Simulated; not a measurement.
**SiO2 (P4_2/mnm), random displacements**

Method: DFT r2SCAN, scalar-relativistic, plane waves, PAW. Settings: plane waves to 500 eV, k-mesh 6×6×8 (Γ-centred), Gaussian smearing 0.05 eV. No spin polarisation. Energies are free energies at this smearing, counted from the undisturbed cell; pressure is positive in compression.

Reference structure (relaxed at this level; this rutile-type form isn't the usual structure):

```
Si O
1.0
     4.18541    0.00000    0.00000
     0.00000    4.18541    0.00000
     0.00000    0.00000    2.66874
Si O
2 4
Direct
  0.50000 0.50000 0.50000
  0.00000 0.00000 0.00000
  0.69389 0.69389 0.00000
  0.19389 0.80611 0.50000
  0.30611 0.30611 0.00000
  0.80611 0.19389 0.50000
```

The atoms are displaced (Å, in the unstrained cell):

| atom | ux | uy | uz |
| --- | --- | --- | --- |
| Si1 | 0.344 | 0.067 | 0.145 |
| Si2 | -0.130 | 0.079 | 0.106 |
| O3 | -0.242 | 0.101 | -0.225 |
| O4 | -0.243 | -0.098 | -0.052 |
| O5 | 0.082 | -0.077 | 0.033 |
| O6 | 0.189 | -0.073 | -0.006 |

The cell is not strained.

Question: What are the energy change, the stress and the forces?

Answer: ΔE = 1400.0 meV/atom; stress (xx, yy, zz, yz, xz, xy; compression positive) (6.04, 78.77, 91.26, 63.55, 2.18, -11.00) GPa; gap on the mesh 3.92 eV.
```
atom Fx (eV/Å) Fy Fz
 Si1     -12.31  -19.65  -20.93
 Si2       9.86   -6.67   -7.29
  O3       7.56   17.29   21.96
  O4       0.66   -1.44    0.59
  O5       2.10    0.49   -0.20
  O6      -7.87    9.98    5.87
```

Cost: 1 run of about 0.9 core-minutes, on Intel Xeon Platinum 8259CL (Skylake/Cascade Lake) (shared hosts).